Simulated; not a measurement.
Runs of the program on W. It takes space group Fm-3m (No. 225, cubic). Conventional cell: a = 4.060 Å, b = 4.060 Å, c = 4.060 Å, α = 90.00°, β = 90.00°, γ = 90.00°. W (site symmetry m-3m) has 12 W at 2.87 Å as nearest neighbours. This isn't the form of W at room conditions, which is bcc.

| level | potentials or basis | cutoff (eV) | basis error allowed | pressure (GPa) |
| --- | --- | --- | --- | --- |
| PBEsol | all-electron LAPW, scalar-relativistic | 253 | 0.001 eV/atom | -12.6 |
| PBEsol | all-electron PAW datasets made for the crystal | 300 | - | -12.6 |
| PBEsol | all-electron LAPW, non-relativistic | 249 | 0.001 eV/atom | (a) |
| PBEsol | all-electron LAPW, inner shells corrected to Dirac's equation | 253 | 0.001 eV/atom | -12.5 |
| r2SCAN | all-electron LAPW, scalar-relativistic | 253 | 0.001 eV/atom | -9.3 |

Alike in all rows: task band structure; no spin polarisation; cell as given; k mesh 11 × 11 × 11; smearing fermi-dirac 0.05 eV.

Estimate the missing entries.

(a) 0.5.

Caveats: relativity is left out, which matters for the heavier elements (some runs).

Not every run made on this cell is shown here.

Wall time of the runs: PBEsol band structure (4 runs), 7.5 to 9 s each on one thread of Intel Xeon Platinum 8488C (Sapphire Rapids); r2SCAN band structure, 13 s on one thread of AMD EPYC 7R43 (Zen 3). This isn't a like-for-like benchmark. The hosts were shared, so the times are rough. The program was a development build.
